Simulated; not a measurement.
# BAs with Fe replacing B: field gradients at two levels of theory

Cell: a supercell of BAs (zinc blende type, F-43m) built from an entry of the Crystallography Open Database (COD), with the ions relaxed around the defect (PBE).

Space group F-43m (No. 216); a = 14.3310 Å.

| site | Wyckoff | site symmetry | x | y | z |
| --- | --- | --- | --- | --- | --- |
| Fe | 4a | -43m | 0.0000 | 0.0000 | 0.0000 |
| B2 | 48h | ..m | 0.1677 | 0.0003 | 0.1677 |
| B5 | 16e | .3m | 0.3334 | 0.8334 | 0.1666 |
| B9 | 16e | .3m | 0.6665 | 0.6665 | 0.3335 |
| B15 | 24f | 2.mm | 0.5000 | 0.6667 | 0.5000 |
| As28 | 16e | .3m | 0.0885 | 0.9115 | 0.0885 |
| As29 | 24g | 2.mm | 0.2500 | 0.9165 | 0.2500 |
| As33 | 48h | ..m | 0.5832 | 0.7500 | 0.4168 |
| As41 | 16e | .3m | 0.4167 | 0.5833 | 0.4167 |
| As54 | 4c | -43m | 0.7500 | 0.2500 | 0.7500 |

One atom of each set is listed; the run and its k-mesh use a cell of 54 atoms with edges of 10.13, 10.13, 10.13 Å.

First run. All values are calculated (DFT, PBE, plane waves and PAW, scalar-relativistic, collinear spin, 420 eV cutoff, Γ-centred 2×2×2 k-points, Fermi–Dirac smearing 0.01 eV), not measured. Start moments as typed (μB): 5 on each Fe, none on the rest. The program fits them to the shells of the files, so those used differ somewhat.

| site | V_zz (10²¹ V/m²) | η | m (μB) |
| --- | --- | --- | --- |
| Fe | 0.00 | – | 0.71 |
| B2 | 0.054 | 0.16 | 0.00 |
| As28 | -6.82 | 0.00 | -0.01 |
| As29 | -0.92 | 0.87 | 0.00 |
| As33 | 0.53 | 0.46 | 0.00 |
| As41 | 0.19 | 0.00 | 0.00 |

Second run. The same atoms and settings, except that the functional is r2SCAN and the cutoff is 500 eV.

(1) What does the second run give?

Results:

(1) 

```tsv
site	V_zz	η	change of V_zz	m (μB)
Fe	0.00	–	0.00	1.24
B2	0.038	0.40	-0.02	-0.01
As28	-8.25	0.00	-1.43	-0.03
As29	-0.93	0.69	-0.01	0.00
As33	0.51	0.53	-0.02	0.00
As41	0.20	0.00	+0.01	0.00
```

The largest change of V_zz is on As28, from -6.82 to -8.25. In per cent, |V_zz| changes by +21 on As (all sites that start above 2). Where |V_zz| stays above 0.1, η moves most on As29, from 0.87 to 0.69. Other sites with |V_zz| of 0.02 or less aren't listed. The absolute magnetisation of the cell goes from 1.1 to 2.0 μB. Isomer shifts (Fe against α-Fe, from the density at the nucleus and a line fitted to measured compounds for each functional; the lines scatter by about 0.1 mm/s, so smaller changes between functionals mean little): Fe -0.19 → -0.17 mm/s.

The defect repeats with the cell of 54 atoms, so it feels its images: sites between two images don't show the values beside a lone defect, and zeros or small values of η there can come from the images' arrangement. The relaxation keeps the site symmetry -43m of the start, so the impurity can't leave its site; a distortion that would localise the partly filled state isn't explored. The defect cell has no gap above 0.1 eV on its mesh, so the values can hang on the smearing and the k-mesh. The run lost most of its start moments on Fe; a state with other moments may lie lower.
For the second run: The program didn't check the stability of this electronic state in full, so a lower one may lie near.

Of two timed runs behind this (inputs of 54 atoms), the shorter needed 2.6 min of wall time and the longer 2.8 min, on 4 threads of Arm Neoverse V2. Launch command: `dft run input.yaml --threads 4 --pin off --max-ram 10240MiB --backend cpu --events-out ev --progress --plain --runs-dir out`. The hosts were shared with other jobs. The program was a development build.
